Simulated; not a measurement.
The system is NiS.

```
CELL_PARAMETERS angstrom
3.42500 0.00000 0.00000
-1.71250 2.96614 0.00000
0.00000 0.00000 5.34000
ATOMIC_POSITIONS crystal
Ni 0.00000 0.00000 0.50000
Ni 0.00000 0.00000 0.00000
S 0.66667 0.33333 0.75000
S 0.33333 0.66667 0.25000
```

Below is the output of the program for this cell. Logs are shortened: lines on timing, memory, paths and dates and some standing lists are left out, and cuts for length are marked.

```text
Warning: RAYON_NUM_THREADS=4 ignored (pool sized by the plan → 4); use --threads N
LAPW: plane waves up to 8.027 Å⁻¹, error target 2.0e-3 eV per atom; small_component_spin mean_spin; S in spheres of 1.057 Å, 14 of its electrons in bands, Dirac shells []; Ni in spheres of 1.329 Å, 18 of its electrons in bands, Dirac shells [] (how accurate: hamiltonian.pseudopotentials.lapw.basis_error, Limitations)
Engine: dft, x86_64-unknown-linux-gnu
Pseudopotentials: kind: all_electron
Pseudopotential: Ni, LAPW, valence charge 18, lapw/all_electron/scalar/gaussian/Ni, Koelling and Harmon's equation, gaussian nucleus
Pseudopotential: S, LAPW, valence charge 14, lapw/all_electron/scalar/gaussian/S, Koelling and Harmon's equation, gaussian nucleus
Functional definition: SPW92
  exchange = slater_x
  correlation = pw_c
Crystal: 4 atoms, lattice volume = 54.249 Å³
Basis set: ecut = 245.4917278266504 eV, 487 PW (Γ), exchange–correlation at level 2
Bands: 40, of which v1, the nominal top of the filled ones, is band 32 counted from 1 (31 counted from 0)
Symmetry: 24 space group operations
Space group: P63/mmc (ITA 194), of the structure as read, at distance tolerance 3.8e-5 Å
Magnetic group: BNS 194.263 (UNI 1493), of the structure as read, at distance tolerance 3.8e-5 Å
k-points: 36 of 405
Non-local potential: Ni, projectors of the file, none
Non-local potential: S, projectors of the file, none
Initial density: superposition of atomic densities (chi_scale 0.1, normalization cell)
Starting moments: Σ|m| = 2 μB on 2 of 4 sites
Initial wavefunctions: plane waves of lowest kinetic energy (no species holds an atomic orbital)
[... 27 lines left out ...]
Free energy (F): -104295.092976 eV
Harris-Foulkes:  -104295.092976 eV  (|F-HF|=4.37e-11)
Internal energy: -104295.070458 eV  (E = F + TS)
E sigma→0 (E₀):  -104295.081717 eV
Entropy (-TS):   -0.022518 eV (-5.630 meV/atom)
Fermi energy:    13.353317 eV
--- Per-component energies (eV) ---
  E_band       = -3093.981975
  E_kinetic    = 105646.402906
  E_xc         = -4656.409959
  E_electrostatic = -205285.063404  (all electrons and nuclei)
  E_smearing   = -0.022518  (= −TS)
  E_closure    = 0.000000  (closes the sum)
  E_atoms      = -104267.803968  (free atoms, spherical and without spin; not in F)
  Σ components = -104295.092976   (vs F -104295.092976, Δ=0.00e0)
  Basis errors (estimates in eV, not in F): energy 7.5e-4 per atom: plane waves 7.0e-4 (3.9e-4 summed), levels above the bands 7.7e-77, relativity 2.6e-9, radial functions 4.9e-5, core shells 2.1e-10; eigenvalues (radial functions only) 4.2e-6; not estimated: angular momenta, meshes, grids; target (lapw.basis_error) 2.0e-3; muffin-tin radii S 1.057 Å, Ni 1.329 Å
--- Forces (eV/Å), atoms counted from 1 ---
  atom   1  Ni     0.00000000     0.00000000     0.00000000
  atom   2  Ni     0.00000000     0.00000000     0.00000000
  atom   3  S     -0.00000000     0.00000000     0.00000000
  atom   4  S      0.00000000    -0.00000000    -0.00000000
  max |Σ_I F_I| component: 4.63e-18 eV/Å
--- Stress (GPa, compression-positive) ---
      -10.705761      -0.000000       0.000000
       -0.000000     -10.705761      -0.000000
        0.000000      -0.000000     -16.116883
  P = ⅓ Tr σ = -12.5095 GPa (-125.095 kbar)
--- Band table (eV; the first three rows and the last of 72) ---
  k-point 0 ↑: bands = ["-192.2708", "-192.2708", "-137.9854", "-137.9854", "-137.9854", "-137.9854", "-137.9803", "-137.9803", "-89.1580", "-89.1534", "-50.0520", "-49.9951", "-49.9932", "-49.9932", "-49.9880", "-49.9880", "-2.3140", "-0.0290", "5.6301", "8.6319", "8.6319", "10.2282", "10.9334", "10.9334", "11.0461", "11.0461", "11.8547", "11.8547", "11.8936", "11.8936", "12.4595", "12.9457", "14.9063", "14.9063", "16.9778", "17.5498", "20.0689", "20.0689", "23.4728", "23.9136"]
  k-point 1 ↑: bands = ["-192.2709", "-192.2708", "-137.9854", "-137.9854", "-137.9854", "-137.9854", "-137.9803", "-137.9803", "-89.1575", "-89.1538", "-50.0466", "-50.0006", "-49.9927", "-49.9927", "-49.9885", "-49.9885", "-2.1607", "-0.3647", "6.2033", "8.7572", "8.7572", "10.1214", "10.4659", "10.4659", "11.0054", "11.0054", "11.6873", "11.6873", "11.9069", "12.6164", "12.6164", "12.6717", "14.7519", "14.7519", "17.3400", "18.1780", "20.1429", "20.1429", "22.3458", "22.3458"]
  k-point 2 ↑: bands = ["-192.2709", "-192.2709", "-137.9854", "-137.9854", "-137.9854", "-137.9854", "-137.9803", "-137.9803", "-89.1564", "-89.1550", "-50.0324", "-50.0148", "-49.9914", "-49.9914", "-49.9898", "-49.9898", "-1.7192", "-1.0598", "7.5724", "9.1259", "9.1259", "9.1617", "9.7144", "9.7144", "11.2011", "11.2011", "11.4594", "11.4594", "11.6332", "12.0945", "13.5300", "13.5300", "14.2833", "14.2833", "18.1844", "18.8101", "20.4539", "20.4539", "21.1604", "21.1604"]
  k-point 35 ↓: bands = ["-192.2708", "-192.2708", "-137.9854", "-137.9854", "-137.9854", "-137.9854", "-137.9803", "-137.9803", "-89.1562", "-89.1548", "-50.0318", "-50.0144", "-49.9941", "-49.9941", "-49.9924", "-49.9924", "0.0817", "0.0817", "6.8268", "6.9616", "6.9616", "7.6465", "9.0736", "9.0736", "11.4131", "11.4131", "11.4171", "11.7072", "11.9275", "11.9275", "12.2384", "12.2384", "14.5181", "14.5181", "18.3848", "19.0348", "19.0348", "20.1199", "22.2550", "22.7303"]
```

**Question.** Write the input and the command behind it.

**Answer.** Band structure with LDA, collinear spin, ferromagnetic start. The files as run (others can give the same):

input.yaml
```yaml
crystal:
  lattice:
    - [3.425, 0.0, 0.0]
    - [-1.7125, 2.966137008, 0.0]
    - [0.0, 0.0, 5.34]
  atoms:
    - { symbol: Ni, position: [0.0, 0.0, 0.5], spin: 1.0 }
    - { symbol: Ni, position: [0.0, 0.0, 0.0], spin: 1.0 }
    - { symbol: S, position: [0.6666666667, 0.3333333333, 0.75] }
    - { symbol: S, position: [0.3333333333, 0.6666666667, 0.25] }
kpoints:
  mp_grid: { grid: [9, 9, 5] }
  band_path:
    path:
      - [0.0, 0.0, 0.0]
      - [0.5, 0.0, 0.0]
      - [0.3333333333, 0.3333333333, 0.0]
      - [0.0, 0.0, 0.0]
      - [0.0, 0.0, 0.5]
      - [0.5, 0.0, 0.5]
      - [0.3333333333, 0.3333333333, 0.5]
      - [0.0, 0.0, 0.5]
    npoints: 10
scf:
  occupations: { method: fermi_dirac, width: 0.05 }
hamiltonian:
  xc: lda
  pseudopotentials: { kind: all_electron, lapw: { basis_error: 0.002 } }
magnetization:
  spin_polarized: true
output:
  forces: true
  stress: true
  eigenvalues: true
```

Potentials or basis: all-electron LAPW, scalar-relativistic.
Launch:
```sh
$ dft run input.yaml --threads 4 --pin off --max-ram 12288MiB --backend cpu --events-out ev --progress --plain --runs-dir out
```

Caveat: the starting moments weren't kept.

Timing: a run of the LDA band structure behind this (4 atoms in its input) took 13 s of wall time on 4 threads of Intel Xeon Platinum 8488C (Sapphire Rapids), with a peak memory of 0.62 GiB. The host was shared with other jobs. The program was a development build.
